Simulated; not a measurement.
# Sensitivity of the gradients in K2HS2NO6 to the input

Cell: a Materials Project structure (computed, not necessarily an observed phase), taken as it stands.

Space group C2/c (No. 15); a = 12.7431, b = 7.7323, c = 7.2782 Å, β = 90.03°.

```
site  Wyckoff  site symmetry       x       y       z
   K       8f              1  0.1544  0.1366  0.8584
   H       4e              2  0.5000  0.9528  0.7500
   S       8f              1  0.5997  0.1779  0.8623
   N       4e              2  0.5000  0.0844  0.7500
 O13       8f              1  0.5572  0.2695  0.0231
 O17       8f              1  0.6665  0.0303  0.9077
 O21       8f              1  0.6477  0.3000  0.7321
```

One atom of each set is listed; the run and its k-mesh use a cell of 24 atoms with edges of 7.45, 7.45, 7.28 Å.

Reference run. All values are calculated (DFT, PBE, plane waves and PAW, scalar-relativistic, 420 eV cutoff, Γ-centred 3×3×3 k-points, Fermi–Dirac smearing 0.02 eV), not measured.

Question: The input is changed as follows: `hamiltonian.xc`: pbe → r2scan; `scf.occupations.method`: fermi_dirac → methfessel_paxton; `scf.occupations.width`: 0.02 → 0.025. What happens to V_zz (10²¹ V/m²) and η?

Answer: 

```json
{"site": "K", "V_zz reference": "-1.14", "η reference": "0.63", "V_zz changed": "-1.19", "η changed": "0.59"}
{"site": "H", "V_zz reference": "3.55", "η reference": "0.22", "V_zz changed": "3.48", "η changed": "0.24"}
{"site": "S", "V_zz reference": "4.57", "η reference": "0.18", "V_zz changed": "4.89", "η changed": "0.19"}
{"site": "N", "V_zz reference": "-12.32", "η reference": "0.24", "V_zz changed": "-12.71", "η changed": "0.25"}
{"site": "O13", "V_zz reference": "12.99", "η reference": "0.13", "V_zz changed": "13.46", "η changed": "0.13"}
{"site": "O17", "V_zz reference": "12.68", "η reference": "0.23", "V_zz changed": "13.14", "η changed": "0.23"}
{"site": "O21", "V_zz reference": "12.74", "η reference": "0.17", "V_zz changed": "13.21", "η changed": "0.18"}
```

The largest change of V_zz is on O21, from 12.74 to 13.21. In per cent, |V_zz| changes by +5 on K, -2 on H, +7 on S, +3 on N, +4 on O (all sites that start above 0.5). The cutoff that the program takes moves with it, from 420 to 500 eV. Its pressure is -3 GPa, against 1 GPa in the reference run. SCF iterations: 8 and 8.

On the reference run: The largest force is 0.4 eV/Å, so the atoms aren't at the calculated equilibrium and relaxing them would move these values.

Of two timed runs behind this (inputs of 24 atoms), the shorter took 39 s of wall time and the longer 84 s, on one thread of Arm Neoverse V1. Launch command: `dft run input.yaml --threads 1 --pin off --max-ram 2560MiB --backend cpu --events-out ev --progress --plain --runs-dir out`. The hosts were shared with other jobs. The program was a development build.
